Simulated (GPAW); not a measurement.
# TiNi (Pm-3m) in GPAW: notebook

The runs below take TiNi through single point, relaxation of cell and atoms, with PBE, PBE+D3(BJ).

All numbers are computed with GPAW 26.7.0; they aren't measurements. Logs are shortened: lines on timing, memory, paths and dates and some standing lists are left out, and cuts for length are marked. The log counts tension as positive stress, the text compression.

### Step 1. The crystal as given

It takes space group Pm-3m (No. 221, cubic). Conventional cell: a = 2.988 Å, b = 2.988 Å, c = 2.988 Å, α = 90.00°, β = 90.00°, γ = 90.00°. Around Ni (site symmetry m-3m) lie 8 Ti at 2.59 Å. Around Ti (site symmetry m-3m) lie 8 Ni at 2.59 Å.

The cell comes from a database or a generator and needn't be the stable form of this composition.

### Step 2. Single point, PBE, collinear spin, ferromagnetic start

Contents of run.py:

```python
from ase import Atoms
from ase.dft.bandgap import bandgap
from ase.io import write
from ase.units import GPa
from gpaw import GPAW, PW

atoms = Atoms(['Ni', 'Ti'],
              cell=[[2.98806613, 0.0, 0.0],
                    [0.0, 2.98806613, 0.0],
                    [0.0, 0.0, 2.98806613]],
              scaled_positions=[[0.0, 0.0, 0.0],
                                [0.5, 0.5, 0.5]],
              pbc=True)
atoms.set_initial_magnetic_moments([1.0, 1.0])

calc = GPAW(mode=PW(600),
            xc='PBE',
            kpts={'size': (9, 9, 9), 'gamma': True},
            occupations={'name': 'methfessel-paxton', 'order': 0, 'width': 0.026000000000000002},
            nbands=27,
            convergence={'density': 1e-05, 'energy': 1e-05},
            maxiter=150,
            txt='gpaw.txt')
atoms.calc = calc
energy = atoms.get_potential_energy()
forces = atoms.get_forces()
stress = atoms.get_stress()
calc.write('gs.gpw')
write('result.traj', atoms)
print(f'Energy: {energy:.6f} eV')
print('Forces (eV/A):')
print(forces.round(4))
print('Stress (GPa):', (stress / GPa).round(3))
print('Moments:', calc.get_magnetic_moments().round(3))
print('Fermi level:', round(calc.get_fermi_level(), 4), 'eV')
print(f'Gap: {bandgap(calc)[0]:.4f} eV, direct: {bandgap(calc, direct=True)[0]:.4f} eV')
```

Potentials or basis: GPAW PAW data sets (gpaw-data 1.2.1), pw.

Started as:

```
OMP_NUM_THREADS=1 python run.py
```

gpaw.txt:

```text
__  _  _
 | _ |_)|_||  |
 |__||  | ||/\| - 26.7.0

Input parameters:
  mode=PW(ecut=600.0),
  convergence={'density': 1e-05, 'energy': 1e-05},
  kpts=MonkhorstPack(size=(9, 9, 9), gamma=True),
  maxiter=150,
  nbands=27,
  occupations=Occupations(name='methfessel-paxton', order=0, width=0.026000000000000002),
  xc=XC(name='PBE')

Diagonalizing LCAO Hamiltonian
Converting LCAO to pw mode
   .------.
  /|      |
 * |      |
 | |  Ti  |
 | .------.
 |/      /
 Ni-----*

Atoms  # Å, Bohr magnetons
|   | symbol |        x |        y |        z |    initial magnetic moments |
|---|--------|----------|----------|----------|-----------------------------|
| 0 |     Ni | 0.000000 | 0.000000 | 0.000000 | ( 0.0000,  0.0000,  1.0000) |
| 1 |     Ti | 1.494033 | 1.494033 | 1.494033 | ( 0.0000,  0.0000,  1.0000) |

Unit cell  # Å
| periodic |        x |        y |        z |  lengths |    angles |
|----------|----------|----------|----------|----------|-----------|
|      yes | 2.988066 | 0.000000 | 0.000000 | 2.988066 | 90.000000 |
|      yes | 0.000000 | 2.988066 | 0.000000 | 2.988066 | 90.000000 |
|      yes | 0.000000 | 0.000000 | 2.988066 | 2.988066 | 90.000000 |

Number of symmetries: 48
Symmetry operations  # r_c * U_cc + t_c -> r_c
|    | kind |            matrix            |
|----|------|------------------------------|
|  0 |  E   |  1, 0, 0,  0, 1, 0,  0, 0, 1 |
|  1 |  σ   |  1, 0, 0,  0, 1, 0,  0, 0,-1 |
|  2 |  σ   |  1, 0, 0,  0, 0, 1,  0, 1, 0 |
|  3 |  C4  |  1, 0, 0,  0, 0, 1,  0,-1, 0 |
|  4 |  C4  |  1, 0, 0,  0, 0,-1,  0, 1, 0 |
|  5 |  σ   |  1, 0, 0,  0, 0,-1,  0,-1, 0 |
|  6 |  σ   |  1, 0, 0,  0,-1, 0,  0, 0, 1 |
|  7 |  C2  |  1, 0, 0,  0,-1, 0,  0, 0,-1 |
|  8 |  σ   |  0, 1, 0,  1, 0, 0,  0, 0, 1 |
|  9 |  C2  |  0, 1, 0,  1, 0, 0,  0, 0,-1 |
| 10 |  C3  |  0, 1, 0,  0, 0, 1,  1, 0, 0 |
| 11 |  S6  |  0, 1, 0,  0, 0, 1, -1, 0, 0 |
| 12 |  S6  |  0, 1, 0,  0, 0,-1,  1, 0, 0 |
| 13 |  C3  |  0, 1, 0,  0, 0,-1, -1, 0, 0 |
| 14 |  C4  |  0, 1, 0, -1, 0, 0,  0, 0, 1 |
| 15 |  S4  |  0, 1, 0, -1, 0, 0,  0, 0,-1 |
| 16 |  C3  |  0, 0, 1,  1, 0, 0,  0, 1, 0 |
| 17 |  S6  |  0, 0, 1,  1, 0, 0,  0,-1, 0 |
| 18 |  σ   |  0, 0, 1,  0, 1, 0,  1, 0, 0 |
| 19 |  C4  |  0, 0, 1,  0, 1, 0, -1, 0, 0 |
| 20 |  C2  |  0, 0, 1,  0,-1, 0,  1, 0, 0 |
| 21 |  S4  |  0, 0, 1,  0,-1, 0, -1, 0, 0 |
| 22 |  S6  |  0, 0, 1, -1, 0, 0,  0, 1, 0 |
| 23 |  C3  |  0, 0, 1, -1, 0, 0,  0,-1, 0 |
| 24 |  S6  |  0, 0,-1,  1, 0, 0,  0, 1, 0 |
| 25 |  C3  |  0, 0,-1,  1, 0, 0,  0,-1, 0 |
| 26 |  C4  |  0, 0,-1,  0, 1, 0,  1, 0, 0 |
| 27 |  σ   |  0, 0,-1,  0, 1, 0, -1, 0, 0 |
| 28 |  S4  |  0, 0,-1,  0,-1, 0,  1, 0, 0 |
| 29 |  C2  |  0, 0,-1,  0,-1, 0, -1, 0, 0 |
| 30 |  C3  |  0, 0,-1, -1, 0, 0,  0, 1, 0 |
| 31 |  S6  |  0, 0,-1, -1, 0, 0,  0,-1, 0 |
| 32 |  C4  |  0,-1, 0,  1, 0, 0,  0, 0, 1 |
| 33 |  S4  |  0,-1, 0,  1, 0, 0,  0, 0,-1 |
| 34 |  S6  |  0,-1, 0,  0, 0, 1,  1, 0, 0 |
| 35 |  C3  |  0,-1, 0,  0, 0, 1, -1, 0, 0 |
| 36 |  C3  |  0,-1, 0,  0, 0,-1,  1, 0, 0 |
| 37 |  S6  |  0,-1, 0,  0, 0,-1, -1, 0, 0 |
| 38 |  σ   |  0,-1, 0, -1, 0, 0,  0, 0, 1 |
| 39 |  C2  |  0,-1, 0, -1, 0, 0,  0, 0,-1 |
| 40 |  σ   | -1, 0, 0,  0, 1, 0,  0, 0, 1 |
| 41 |  C2  | -1, 0, 0,  0, 1, 0,  0, 0,-1 |
| 42 |  C2  | -1, 0, 0,  0, 0, 1,  0, 1, 0 |
| 43 |  S4  | -1, 0, 0,  0, 0, 1,  0,-1, 0 |
| 44 |  S4  | -1, 0, 0,  0, 0,-1,  0, 1, 0 |
| 45 |  C2  | -1, 0, 0,  0, 0,-1,  0,-1, 0 |
| 46 |  C2  | -1, 0, 0,  0,-1, 0,  0, 0, 1 |
| 47 |  i   | -1, 0, 0,  0,-1, 0,  0, 0,-1 |

BZ-sampling:
  Number of BZ points: 729
  Number of IBZ points: 35

  Monkhorst-Pack size: [9, 9, 9]
  Monkhorst-Pack shift: [0, 0, 0]

K-points  # in reciprocal-cell coordinates
|     |                                coordinates |     weight |
|-----|--------------------------------------------|------------|
|   0 | (  0.00000000,   0.00000000,   0.00000000) | 0.00137174 |
|   1 | (  0.11111111,   0.00000000,   0.00000000) | 0.00823045 |
|   2 | (  0.11111111,   0.11111111,   0.00000000) | 0.01646091 |
|   3 | (  0.11111111,   0.11111111,   0.11111111) | 0.01097394 |
|   4 | (  0.22222222,   0.00000000,   0.00000000) | 0.00823045 |
|   5 | (  0.22222222,   0.11111111,   0.00000000) | 0.03292181 |
|   6 | (  0.22222222,   0.11111111,   0.11111111) | 0.03292181 |
|   7 | (  0.22222222,   0.22222222,   0.00000000) | 0.01646091 |
|   8 | (  0.22222222,   0.22222222,   0.11111111) | 0.03292181 |
|   9 | (  0.22222222,   0.22222222,   0.22222222) | 0.01097394 |
| ... |                                            |            |
|  34 | (  0.44444444,   0.44444444,   0.44444444) | 0.01097394 |

Plane wave coefficients: 905
Cutoff: 600.0 eV

Spin-components: 2 (collinear spins)
Bands:           27
Projectors:      12
Spin-degeneracy: 1
Datatype:        complex128

Parallelization:
  kpt:    1
  domain: 1
  band:   1

Density:
  Valence electrons: 28.0
  Components: 2
  Grid points: [18 18 18]
  Charge: 0.0  # |e|

Potential:
  Grid points: [18 18 18]

species:
  Ni:
    name:    Nickel
    Z:       28.0
    valence: 16
    core:    12
    charge:  0.0  # [|e|]
    compensation charges:
      type: gauss
      rc: 0.36  # [Å]
      lmax: 2
    cutoffs:
      filter: 2.14  # [Å]
      core: 1.98  # [Å]
    projectors
    | kind |    occ | energy [eV] | rcut [Å] |
    |------|--------|-------------|----------|
    |   4s |  2.000 |      -5.642 |    1.164 |
    |   3p |  6.000 |     -71.394 |    1.207 |
    |   4p |  0.000 |      -1.226 |    1.207 |
    |   3d |  8.000 |      -8.875 |    1.138 |
    |    s |        |      21.570 |    1.164 |
    |    d |        |      18.337 |    1.138 |

    Using partial waves for Ni as LCAO basis

  Ti:
    name:    Titanium
    Z:       22.0
    valence: 12
    core:    10
    charge:  0.0  # [|e|]
    compensation charges:
      type: gauss
      rc: 0.38  # [Å]
      lmax: 2
    cutoffs:
      filter: 2.23  # [Å]
      core: 1.02  # [Å]
    projectors
    | kind |    occ | energy [eV] | rcut [Å] |
    |------|--------|-------------|----------|
    |   3s |  2.000 |     -62.623 |    1.270 |
    |   4s |  2.000 |      -4.466 |    1.270 |
    |   3p |  6.000 |     -38.862 |    1.058 |
    |   4p |  0.000 |      -1.466 |    1.058 |
    |   3d |  2.000 |      -4.258 |    1.058 |
    |    d |        |      22.953 |    1.058 |

    Using partial waves for Ti as LCAO basis

Reference energy: -64592.012729  # eV

eigensolver:
  PPCG
  Converge bands: occupied
  niter=2

density mixing:
  MSR1-Mixer
  Pratt-step length: 0.05
  Maximum mixing coefficient: 0.75
  Old densities: 10
  SVD Regularization: 0.005
  Good broyden scale: 1.0
  Trust region scale: 1.0
  Backstep threshold: 4.0
  History deletion threshold: 6.0
  Fourier metric: weight=20.0, sigma=0.015

occupation numbers:
  Methfessel-Paxton:
    width: 0.0260  # eV
    order: 0

poisson solver:
  ecut: 4800.0  # eV

xc functional:
  name: PBE with 2 nearest neighbor stencil

convergence criteria:
- Maximum integral of absolute [dens]ity change: 1e-05 electrons / valence electron
- Maximum [total energy] change in last 3 cyles: 1e-05 eV / valence electron
- Maximum integral of absolute [eigenst]ate change: 4e-08 eV^2 / valence electron
maximum number of iterations: 150

SCF iterations
|iter     | |      energy | eigst |  dens |  magmom |
|---------|-|-------------|-------|-------|---------|
|iter:   1| |  -15.523902 | +0.04 |       |  +2.0044|
|iter:   2| |  -14.891185 | -2.34 | -0.91 |  +1.9287|
|iter:   3| |  -14.537404 | -2.41 | -1.03 |  +1.6727|
|iter:   4| |  -14.609375 | -2.83 | -1.31 |  +1.3407|
|iter:   5| |  -14.636139 | -3.23 | -1.44 |  +1.0655|
|iter:   6| |  -14.669231 | -3.05 | -1.74 |  +0.6769|
|iter:   7| |  -14.670547 | -4.38 | -2.18 |  +0.5558|
|iter:   8| |  -14.674203 | -4.24 | -2.36 |  +0.4100|
|iter:   9| |  -14.675492 | -4.45 | -2.57 |  +0.3402|
|iter:  10| |  -14.675447 | -5.54 | -2.79 |  +0.3610|
|iter:  11| |  -14.675458c| -5.71 | -3.30 |  +0.3438|
|iter:  12| |  -14.675469c| -6.92 | -3.67 |  +0.3479|
|iter:  13| |  -14.675450c| -6.68 | -3.75 |  +0.3408|
|iter:  14| |  -14.675449c| -7.91c| -4.79 |  +0.3404|
|iter:  15| |  -14.675450c| -7.88c| -4.98 |  +0.3406|
|iter:  16| |  -14.675450c| -8.75c| -5.68c|  +0.3405|

Converged in 16 steps
Energy contributions relative to reference atoms: (reference = -64592.012729)

Energy contributions:
  Kinetic:          12.479960
  Coulomb:         -11.072355
  Zero:              0.159030
  External:          0.000000
  Xc:              -16.241759
  Entropy:          -0.000651
  Spinorbit:         0.000000
  ----------------------------
  Free energy:     -14.675775
  Extrapolated:    -14.675450

dipole moment: (-6.155823, -6.155823, -6.155823)  # |e|*Ang

Total magnetic moment: (0.000000, 0.000000, 0.340545)

Local magnetic moments
|        x |        y |        z |
|----------|----------|----------|
| 0.000000 | 0.000000 | 0.141891 |  # Ni   0
| 0.000000 | 0.000000 | 0.126591 |  # Ti   1

Fermi level: 9.421
Eigenvalues  # (at kpt = [0.000, 0.000, 0.000])
| band index |      eig [eV] | occ [0-1] |      eig [eV] | occ [0-1] |
|------------|---------------|-----------|---------------|-----------|
|          0 |       -54.638 |     1.000 |       -54.486 |     1.000 |
|        ... |               |           |               |           |
|          5 |       -23.916 |     1.000 |       -23.777 |     1.000 |
|          6 |       -23.916 |     1.000 |       -23.777 |     1.000 |
|          7 |         1.486 |     1.000 |         1.574 |     1.000 |
|          8 |         5.397 |     1.000 |         5.562 |     1.000 |
|          9 |         5.397 |     1.000 |         5.562 |     1.000 |
|         10 |         7.366 |     1.000 |         7.454 |     1.000 |
[... 8 lines left out ...]
|         19 |        17.980 |     0.000 |        18.071 |     0.000 |
|         20 |        17.980 |     0.000 |        18.071 |     0.000 |
|        ... |               |           |               |           |
|         26 |        30.426 |     0.000 |        30.519 |     0.000 |

No gap
No difference between direct/indirect transitions

Forces  # eV/Ang
|       x |       y |       z |
|---------|---------|---------|
| 0.00000 | 0.00000 | 0.00000 |  # Ni   0
| 0.00000 | 0.00000 | 0.00000 |  # Ti   1

Stress tensor  # eV/Ang^3
|         x |         y |         z |
|-----------|-----------|-----------|
| -0.025489 | -0.000000 |  0.000000 |
| -0.000000 | -0.025489 |  0.000000 |
|  0.000000 |  0.000000 | -0.025489 |

# Writing to gs.gpw (mode='')
```

Run time: 54 s. Hardware: 1 thread of Arm Neoverse V1, shared host; peak memory 0.17 GiB.

What came out:

```
Free energy            : -14.6758 eV
Pressure               : 4.1 GPa
Band gap on the k mesh : none (metal or under the smearing width)
Net moment             : 0.34 μB per cell
Site moments           : Ni +0.14; Ti +0.13 μB
```

Caveat: the stock nickel data set gives pressures a few GPa off other programs.

### Step 3. Relaxation of cell and atoms, PBE+D3(BJ), collinear spin, ferromagnetic start

Contents of run.py:

```python
from ase.calculators.mixing import SumCalculator
from ase.filters import FrechetCellFilter
from ase.io import read, write
from ase.optimize import FIRE
from dftd3.ase import DFTD3
from gpaw import GPAW, PW

atoms = read('POSCAR')
atoms.set_initial_magnetic_moments([1.0, 1.0])

calc = GPAW(mode=PW(600),
            xc='PBE',
            kpts={'size': (9, 9, 9), 'gamma': True},
            occupations={'name': 'fermi-dirac', 'width': 0.05},
            nbands=27,
            convergence={'density': 1e-05, 'forces': 0.0001},
            maxiter=150,
            txt='gpaw.txt')
atoms.calc = SumCalculator([calc, DFTD3(method='pbe', damping='d3bj')])
opt = FIRE(FrechetCellFilter(atoms), trajectory='relax.traj', logfile='-')
done = opt.run(fmax=0.02, steps=60)
calc.write('gs.gpw')
write('result.traj', atoms)
print('Converged:', done)
print('Cell:', atoms.cell.cellpar().round(4))
print('Volume:', round(atoms.get_volume(), 4))
print(atoms.get_scaled_positions().round(5))
```

Contents of POSCAR:

```
TiNi
1.0
    2.9880661300      0.0000000000      0.0000000000
    0.0000000000      2.9880661300      0.0000000000
    0.0000000000      0.0000000000      2.9880661300
Ni Ti
1 1
Direct
    0.0000000000      0.0000000000      0.0000000000
    0.5000000000      0.5000000000      0.5000000000
```

Potentials or basis: GPAW PAW data sets (gpaw-data 1.2.1), pw.

Started as:

```
OMP_NUM_THREADS=1 python run.py
```

Run time: 2.8 min. Hardware: 1 thread of Arm Neoverse V1, shared host; peak memory 0.25 GiB.

It converged, with:

| Quantity | Value |
| --- | --- |
| Free energy | -15.8173 eV |
| Relaxed volume | 13.10 Å³/atom |
| Relaxed cell | a = 2.970 Å, b = 2.970 Å, c = 2.970 Å, α = 90.00°, β = 90.00°, γ = 90.00° |
| Space group after relaxing (to 0.05 Å) | Pm-3m (No. 221) |
| Energy gained by relaxing | 1.3 meV/atom |
| Ionic steps | 4 |
| Pressure after relaxing | 0.2 GPa |
| Band gap on the k mesh | none (metal or under the smearing width) |
| Net moment | 0.00 μB per cell |
| Dispersion energy per atom | -0.572 eV |

Step by step:
```
step  energy change (eV)  largest force (eV/Å)  pressure (GPa)  volume (Å³)
   1              0.0000                0.0000           -2.85        26.68
   2             -0.0013                0.0000           -2.26        26.58
   3             -0.0025                0.0000           -1.18        26.42
   4             -0.0026                0.0000            0.19        26.21
```

Final structure:
```xyz
2
Lattice="2.9704 0.0000 0.0000 0.0000 2.9704 0.0000 0.0000 0.0000 2.9704" Properties=species:S:1:pos:R:3 pbc="T T T"
Ni    0.0000    0.0000    0.0000
Ti    1.4852    1.4852    1.4852
```

Levels at points of the mesh, in eV from the Fermi level:
Spin up:
```
           k point  band 11  band 12  band 13  band 14  band 15  band 16  band 17  band 18
(0.00, 0.00, 0.00)    -2.07    -2.07    -2.07     0.46     0.46     2.67     2.67     2.67
```
Spin down:
```csv
k point,band 11,band 12,band 13,band 14,band 15,band 16,band 17,band 18
"(0.00, 0.00, 0.00)",-2.07,-2.07,-2.07,0.46,0.46,2.67,2.67,2.67
```

Caveat: each step starts from the last one's moments, so a moment once lost doesn't come back; the stock nickel data set gives pressures a few GPa off other programs; the real-space grid changes only in steps as the cell moves; pairwise dispersion overbinds metals, which lowers pressure and volume.
